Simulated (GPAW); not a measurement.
# Zn2SeS (R3m) in GPAW: notebook

Aim: see how the results for Zn2SeS move with the level of theory and the settings. Levels: PBEsol, LDA. Tasks: single point.

Program: GPAW 26.7.0. These are calculated values, not measurements. Logs are shortened: lines on timing, memory, paths and dates and some standing lists are left out, and cuts for length are marked. The log counts tension as positive stress, the text compression.

### 1 The crystal as given

Symmetry: R3m, No. 160, trigonal system. The conventional cell has a = 3.907 Å, b = 3.907 Å, c = 19.151 Å, α = 90.00°, β = 90.00°, γ = 120.00°. Around Se (site symmetry 3m) lie 4 Zn at 2.42 to 2.45 Å. Around Zn (site symmetry 3m) lie 3 S at 2.37 Å and 1 Se at 2.45 Å. Zn (site symmetry 3m) has 1 S at 2.33 Å and 3 Se at 2.42 Å as nearest neighbours. S (site symmetry 3m) has 4 Zn at 2.33 to 2.37 Å as nearest neighbours.

The cell comes from a database or a generator and needn't be the stable form of this composition.

### 2 Single point, PBEsol

run.py reads:

```python
from ase import Atoms
from ase.dft.bandgap import bandgap
from ase.io import write
from ase.units import GPa
from gpaw import GPAW, PW, setup_paths

setup_paths.insert(0, '.')

atoms = Atoms(['Se', 'Zn', 'Zn', 'S'],
              cell=[[1.9537496344, 1.1279978773, 6.383653157],
                    [-1.9537496344, 1.1279978773, 6.383653157],
                    [0.0, -2.2559957547, 6.383653157]],
              scaled_positions=[[0.62452694, 0.62452694, 0.62452694],
                                [0.49637739, 0.49637739, 0.49637739],
                                [0.00374386, 0.00374386, 0.00374386],
                                [0.12535081, 0.12535081, 0.12535081]],
              pbc=True)

calc = GPAW(mode=PW(450),
            xc='PBEsol',
            kpts={'size': (7, 7, 7), 'gamma': True},
            occupations={'name': 'fermi-dirac', 'width': 0.05},
            nbands=31,
            maxiter=120,
            txt='gpaw.txt')
atoms.calc = calc
energy = atoms.get_potential_energy()
forces = atoms.get_forces()
stress = atoms.get_stress()
calc.write('gs.gpw')
write('result.traj', atoms)
print(f'Energy: {energy:.6f} eV')
print('Forces (eV/A):')
print(forces.round(4))
print('Stress (GPa):', (stress / GPa).round(3))
print('Fermi level:', round(calc.get_fermi_level(), 4), 'eV')
print(f'Gap: {bandgap(calc)[0]:.4f} eV, direct: {bandgap(calc, direct=True)[0]:.4f} eV')
```

Potentials or basis: PAW data sets generated in the run's folder for this functional, pw.

The run is started by

```console
> gpaw-setup -f PBEsol S Se Zn
> OMP_NUM_THREADS=1 python run.py
```

gpaw.txt:

```text
__  _  _
 | _ |_)|_||  |
 |__||  | ||/\| - 26.7.0

Input parameters:
  mode=PW(ecut=450.00000000000006),
  kpts=MonkhorstPack(size=(7, 7, 7), gamma=True),
  maxiter=120,
  nbands=31,
  occupations=Occupations(name='fermi-dirac', width=0.05),
  xc=XC(name='PBEsol')

Diagonalizing LCAO Hamiltonian
Converting LCAO to pw mode

       Se

       Zn

       S

       Zn

Atoms  # Å, Bohr magnetons
|   | symbol |        x |         y |         z |    initial magnetic moments |
|---|--------|----------|-----------|-----------|-----------------------------|
| 0 |     Se | 0.000000 | -0.000000 | 11.960290 | ( 0.0000,  0.0000,  0.0000) |
| 1 |     Zn | 0.000000 | -0.000000 |  9.506103 | ( 0.0000,  0.0000,  0.0000) |
| 2 |     Zn | 0.000000 | -0.000000 |  0.071699 | ( 0.0000,  0.0000,  0.0000) |
| 3 |      S | 0.000000 | -0.000000 |  2.400588 | ( 0.0000,  0.0000,  0.0000) |

Unit cell  # Å
| periodic |         x |         y |        z |  lengths |    angles |
|----------|-----------|-----------|----------|----------|-----------|
|      yes |  1.953750 |  1.127998 | 6.383653 | 6.770565 | 33.544158 |
|      yes | -1.953750 |  1.127998 | 6.383653 | 6.770565 | 33.544158 |
|      yes |  0.000000 | -2.255996 | 6.383653 | 6.770565 | 33.544158 |

Number of symmetries: 6
Symmetry operations  # r_c * U_cc + t_c -> r_c
|   | kind |            matrix            |
|---|------|------------------------------|
| 0 |  E   |  1, 0, 0,  0, 1, 0,  0, 0, 1 |
| 1 |  σ   |  1, 0, 0,  0, 0, 1,  0, 1, 0 |
| 2 |  σ   |  0, 1, 0,  1, 0, 0,  0, 0, 1 |
| 3 |  C3  |  0, 1, 0,  0, 0, 1,  1, 0, 0 |
| 4 |  C3  |  0, 0, 1,  1, 0, 0,  0, 1, 0 |
| 5 |  σ   |  0, 0, 1,  0, 1, 0,  1, 0, 0 |

BZ-sampling:
  Number of BZ points: 343
  Number of IBZ points: 44

  Monkhorst-Pack size: [7, 7, 7]
  Monkhorst-Pack shift: [0, 0, 0]

K-points  # in reciprocal-cell coordinates
|     |                                coordinates |     weight |
|-----|--------------------------------------------|------------|
|   0 | (  0.00000000,   0.00000000,   0.00000000) | 0.00291545 |
|   1 | (  0.14285714,   0.00000000,  -0.14285714) | 0.01749271 |
|   2 | (  0.14285714,   0.00000000,   0.00000000) | 0.01749271 |
|   3 | (  0.14285714,   0.14285714,  -0.14285714) | 0.01749271 |
|   4 | (  0.14285714,   0.14285714,   0.00000000) | 0.01749271 |
|   5 | (  0.14285714,   0.14285714,   0.14285714) | 0.00583090 |
|   6 | (  0.28571429,  -0.14285714,  -0.14285714) | 0.01749271 |
|   7 | (  0.28571429,   0.00000000,  -0.28571429) | 0.01749271 |
|   8 | (  0.28571429,   0.00000000,  -0.14285714) | 0.03498542 |
|   9 | (  0.28571429,   0.00000000,   0.00000000) | 0.01749271 |
| ... |                                            |            |
|  43 | (  0.42857143,   0.42857143,   0.42857143) | 0.00583090 |

Plane wave coefficients: 1853
Cutoff: 450.00000000000006 eV

Spin-components: 1 (collinear spins)
Bands:           31
Projectors:      22
Spin-degeneracy: 2
Datatype:        complex128

Parallelization:
  kpt:    1
  domain: 1
  band:   1

Density:
  Valence electrons: 36.0
  Components: 1
  Grid points: [35 35 35]
  Charge: 0.0  # |e|

Potential:
  Grid points: [35 35 35]

species:
  Se:
    name:    Selenium
    Z:       34.0
    valence: 6
    core:    28
    charge:  0.0  # [|e|]
    compensation charges:
      type: gauss
      rc: 0.27  # [Å]
      lmax: 2
    cutoffs:
      filter: 1.77  # [Å]
      core: 2.67  # [Å]
    projectors
    | kind |    occ | energy [eV] | rcut [Å] |
    |------|--------|-------------|----------|
    |   4s |  2.000 |     -17.281 |    0.847 |
    |   4p |  4.000 |      -6.511 |    1.005 |
    |    s |        |       9.930 |    0.847 |
    |    p |        |      20.700 |    1.005 |
    |    d |        |       0.000 |    0.847 |

    Using partial waves for Se as LCAO basis

  Zn:
    name:    Zinc
    Z:       30.0
    valence: 12
    core:    18
    charge:  0.0  # [|e|]
    compensation charges:
      type: gauss
      rc: 0.37  # [Å]
      lmax: 2
    cutoffs:
      filter: 2.14  # [Å]
      core: 2.28  # [Å]
    projectors
    | kind |    occ | energy [eV] | rcut [Å] |
    |------|--------|-------------|----------|
    |   4s |  2.000 |      -5.996 |    1.286 |
    |   4p |  0.000 |      -1.076 |    1.270 |
    |   3d | 10.000 |     -10.170 |    1.180 |
    |    s |        |      21.215 |    1.286 |
    |    p |        |      26.135 |    1.270 |
    |    d |        |      17.041 |    1.180 |

    Using partial waves for Zn as LCAO basis

  S:
    name:    Sulfur
    Z:       16.0
    valence: 6
    core:    10
    charge:  0.0  # [|e|]
    compensation charges:
      type: gauss
      rc: 0.24  # [Å]
      lmax: 2
    cutoffs:
      filter: 1.77  # [Å]
      core: 1.66  # [Å]
    projectors
    | kind |    occ | energy [eV] | rcut [Å] |
    |------|--------|-------------|----------|
    |   3s |  2.000 |     -17.192 |    0.974 |
    |   3p |  4.000 |      -6.978 |    0.979 |
    |    s |        |      10.020 |    0.974 |
    |    p |        |      20.234 |    0.979 |
    |    d |        |       0.000 |    0.900 |

    Using partial waves for S as LCAO basis

Reference energy: -174544.022155  # eV

eigensolver:
  PPCG
  Converge bands: occupied
  niter=2

density mixing:
  MSR1-Mixer
  Pratt-step length: 0.05
  Maximum mixing coefficient: 0.75
  Old densities: 10
  SVD Regularization: 0.005
  Good broyden scale: 1.0
  Trust region scale: 1.0
  Backstep threshold: 4.0
  History deletion threshold: 6.0
  Fourier metric: weight=20.0, sigma=0.015

occupation numbers:
  Fermi-Dirac:
    width: 0.0500  # eV

poisson solver:
  ecut: 3600.0000000000005  # eV

xc functional:
  name: PBEsol with 2 nearest neighbor stencil

convergence criteria:
- Maximum [total energy] change in last 3 cyles: 0.0005 eV / valence electron
- Maximum integral of absolute [dens]ity change: 0.0001 electrons / valence electron
- Maximum integral of absolute [eigenst]ate change: 4e-08 eV^2 / valence electron
maximum number of iterations: 120

SCF iterations
|iter     | |      energy | eigst |  dens |
|---------|-|-------------|-------|-------|
|iter:   1| |  -15.002747 | -0.05 |       |
|iter:   2| |  -14.867916 | -1.80 | -1.23 |
|iter:   3| |  -14.417675 | -1.50 | -1.28 |
|iter:   4| |  -14.414084 | -2.61 | -1.82 |
|iter:   5| |  -14.415691c| -3.93 | -2.29 |
|iter:   6| |  -14.415630c| -4.57 | -3.04 |
|iter:   7| |  -14.415665c| -5.71 | -3.52 |
|iter:   8| |  -14.415675c| -6.27 | -3.83 |
|iter:   9| |  -14.415676c| -7.67c| -4.55c|

Converged in 9 steps
Energy contributions relative to reference atoms: (reference = -174544.022155)

Energy contributions:
  Kinetic:          19.493460
  Coulomb:         -16.441170
  Zero:             -0.059233
  External:          0.000000
  Xc:              -17.408733
  Entropy:          -0.000000
  Spinorbit:         0.000000
  ----------------------------
  Free energy:     -14.415676
  Extrapolated:    -14.415676

dipole moment: (-0.000000, 0.000000, -63.215363)  # |e|*Ang

Fermi level: 4.641
Eigenvalues  # (at kpt = [0.000, 0.000, 0.000])
| band index |      eig [eV] | occ [0-2] |
|------------|---------------|-----------|
|          0 |        -9.478 |     2.000 |
|        ... |               |           |
|         10 |        -2.211 |     2.000 |
|         11 |        -2.092 |     2.000 |
|         12 |        -1.592 |     2.000 |
|         13 |         2.737 |     2.000 |
|         14 |         2.737 |     2.000 |
|         15 |         3.727 |     2.000 |
[... 8 lines left out ...]
|         24 |        10.350 |     0.000 |
|         25 |        12.330 |     0.000 |
|        ... |               |           |
|         30 |        16.963 |     0.000 |

Gap: 1.370 eV
Transition (v -> c):
  (s=0, k=0, n=17, [0.00, 0.00, 0.00]) -> (s=0, k=0, n=18, [0.00, 0.00, 0.00])
No difference between direct/indirect transitions

Forces  # eV/Ang
|        x |        y |        z |
|----------|----------|----------|
|  0.00000 |  0.00000 | -0.01864 |  # Se   0
|  0.00000 |  0.00000 | -0.00671 |  # Zn   1
|  0.00000 | -0.00000 |  0.01264 |  # Zn   2
| -0.00000 | -0.00000 |  0.01271 |  # S    3

Stress tensor  # eV/Ang^3
|        x |        y |        z |
|----------|----------|----------|
| 0.010048 | 0.000000 | 0.000000 |
| 0.000000 | 0.010048 | 0.000000 |
| 0.000000 | 0.000000 | 0.009915 |

# Writing to gs.gpw (mode='')
```

stdout:

```text
<dir> UserWarning: The angles between your unit-cell vectors are 33.5, 33.5 and 33.5 degrees.  Results may be wrong!  Please Niggli-reduce your unit-cell so that the angles are closer to 90 degrees:

  from ase.build import niggli_reduce
  niggli_reduce(atoms)

  warnings.warn(
Energy: -14.415676 eV
Forces (eV/A):
[[ 0.      0.     -0.0186]
 [ 0.      0.     -0.0067]
 [ 0.     -0.      0.0126]
 [-0.     -0.      0.0127]]
Stress (GPa): [1.61  1.61  1.589 0.    0.    0.   ]
Fermi level: 4.6405 eV
Gap: 1.3702 eV, direct: 1.3702 eV
```

It took 2.2 min on 1 thread of Arm Neoverse V1, shared host; peak memory 0.25 GiB.

What came out:

```
Free energy            : -14.4157 eV
Pressure               : -1.6 GPa
Largest force          : 0.019 eV/Å
Band gap on the k mesh : 1.37 eV, direct
```

Forces in eV/Å, atoms in the order of the input:
```
Se   0.000  0.000 -0.019
Zn   0.000  0.000 -0.007
Zn   0.000  0.000  0.013
S    0.000  0.000  0.013
```

Caveat: the cutoff is short for stress and forces, so pressures can be off by a GPa or more; an odd mesh through Γ misses points on the zone boundary, where band edges often lie; the program warned that so skewed a cell can give wrong results.

### 3 Single point, LDA

run.py, as its differences from that of step 2:

```diff
@@ -4,5 +4,3 @@
 from ase.units import GPa
-from gpaw import GPAW, PW, setup_paths
-
-setup_paths.insert(0, '.')
+from gpaw import GPAW, PW
 
@@ -19,3 +17,3 @@
 calc = GPAW(mode=PW(450),
-            xc='PBEsol',
+            xc='LDA',
             kpts={'size': (7, 7, 7), 'gamma': True},
```

Potentials or basis: the program's PAW data sets (release 1.2.1) made for this functional, pw.

The run is started by

```console
> OMP_NUM_THREADS=1 python run.py
```

Run time: 1.7 min. Hardware: 1 thread of Arm Neoverse V2, shared host; peak memory 0.25 GiB.

It converged, with:

| Property | Result |
| --- | --- |
| Free energy | -15.6410 eV |
| Pressure | -4.3 GPa |
| Largest force | 0.019 eV/Å |
| Band gap on the k mesh | 1.25 eV, direct |

Forces on the atoms (eV/Å):
```
Se   0.000  0.000  0.011
Zn   0.000  0.000  0.004
Zn   0.000  0.000  0.004
S    0.000  0.000 -0.019
```

Levels at points of the mesh, in eV from the valence-band top:
| k point | band 16 | band 17 | band 18 | band 19 | band 20 | band 21 |
| --- | --- | --- | --- | --- | --- | --- |
| (0.00, 0.00, 0.00) | -0.19 | 0.00 | 0.00 | 1.25 | 2.63 | 5.77 |

Caveat: the cutoff is short for stress and forces, so pressures can be off by a GPa or more; an odd mesh through Γ misses points on the zone boundary, where band edges often lie; the program warned that so skewed a cell can give wrong results. As with any semilocal functional, this LDA gap is likely too small.
